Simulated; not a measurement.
Runs of the program on CrBr2. It takes space group C2/m (No. 12, monoclinic). Conventional cell: a = 7.489 Å, b = 3.662 Å, c = 6.507 Å, α = 90.00°, β = 96.41°, γ = 90.00°. Br (site symmetry m) is surrounded by 2 Cr at 2.55 Å. Cr (site symmetry 2/m) has 4 Br at 2.55 Å as nearest neighbours. The cell is a database's computed one.

| task | potentials or basis | cell | cutoff (eV) | gap on the mesh (eV) | pressure (GPa) | moment (μB) | largest force (eV/Å) |
| --- | --- | --- | --- | --- | --- | --- | --- |
| band structure | all-electron LAPW, non-relativistic | as given | 249 | 0.46 | -2.0 | 4.00 | (a) |
| density of states | all-electron LAPW, scalar-relativistic | as given | 250 | 0.43 | -2.4 | 4.00 | 0.40 |
| relaxation of cell and atoms | all-electron LAPW, scalar-relativistic | relaxed to 5 GPa | - | - | 5.0 | 4.00 | - |
| relaxation of cell and atoms | all-electron LAPW, scalar-relativistic | relaxed | - | - | 0.0 | 4.00 | - |
| band structure | all-electron LAPW, inner shells corrected to Dirac's equation | as given | 250 | 0.43 | -2.4 | 4.00 | 0.40 |

Alike in all rows: level PBEsol; spin collinear, ferromagnetic start; k mesh 8 × 8 × 4; smearing fermi-dirac 0.05 eV; basis error allowed 0.002 eV/atom.

Q: Fill in the values left out.

A: (a) 0.34.

Caveats: this functional lacks dispersion, which binds the layers, so the pressure and a relaxed spacing across them are unreliable; relativity is left out, which matters for the heavier elements (some runs); the density of states is complete only up to the lowest level of the last band computed (some runs).

A k mesh can miss the band edges, and the runs leave out spin-orbit coupling on Br.

Run times: 5 timed runs behind this (inputs of 3 atoms) took 39 to 98 s of wall time each (median 48 s), on 4 threads of various AMD EPYC and Arm Neoverse processors. For example: PBEsol band structure (2 runs), 47 to 48 s each; PBEsol cell relaxation (2 runs), 60 to 98 s each. Launch command: `dft run input.yaml --threads 4 --pin off --max-ram 12288MiB --backend cpu --events-out ev --progress --plain --runs-dir out`. Each time covers all that its run computed. The hosts were shared, so the times are rough. The program was a development build.
